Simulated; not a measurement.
Crystal: FeO.

```xyz
2
Lattice="-1.6021 1.6021 2.0834 1.6021 -1.6021 2.0834 1.6021 1.6021 -2.0834" Properties=species:S:1:pos:R:3 pbc="T T T"
Fe    0.0000    0.0000    0.0000
O     0.0000    0.0000    2.0834
```

The cell comes from a database or a generator and needn't be the stable form of this composition.

Base run:

```yaml
Program: an electronic-structure code
Functional: r2SCAN
Potentials_or_basis: all-electron LAPW, scalar-relativistic
Cutoff: 376 eV
Density_cutoff: 1504 eV
Basis_error_allowed: 0.001 eV/atom
k_mesh: 12 × 12 × 12
Occupations: fermi-dirac, width 0.05 eV
Spin: collinear spin, ferromagnetic start
Starting_moments: "[3.0, 0.0] μB"
```

Its results: pressure -11.8 GPa; net moment 4.00 μB per cell; site moments Fe +3.65; O +0.27 μB.

Problem. After a change of settings the same cell gave: pressure -22.5 GPa; net moment 4.00 μB per cell; site moments Fe +3.56; O +0.33 μB. Which change was it?
A. functional from r2SCAN to LDA
B. functional from r2SCAN to PBEsol; potentials or basis from all-electron LAPW, scalar-relativistic to all-electron PAW datasets made for the crystal
C. functional from r2SCAN to PBEsol; potentials or basis from all-electron LAPW, scalar-relativistic to all-electron LAPW, non-relativistic
D. functional from r2SCAN to PBEsol

Solution. A.

Caveats: a cell with one magnetic atom can't hold antiferromagnetic order, which such compounds often take.

Not every run made on this cell is shown here.

Wall time of the runs with 2 atoms in the input: PBEsol single point, 11 s; PBEsol band structure (3 runs), 28 to 37 s each; LDA band structure, 88 s; r2SCAN band structure, 16 min. They ran on 2 threads of various AMD EPYC, Arm Neoverse and Intel Xeon processors. Each time covers all that its run computed. The hosts were shared, so the times are rough. The program was a development build.
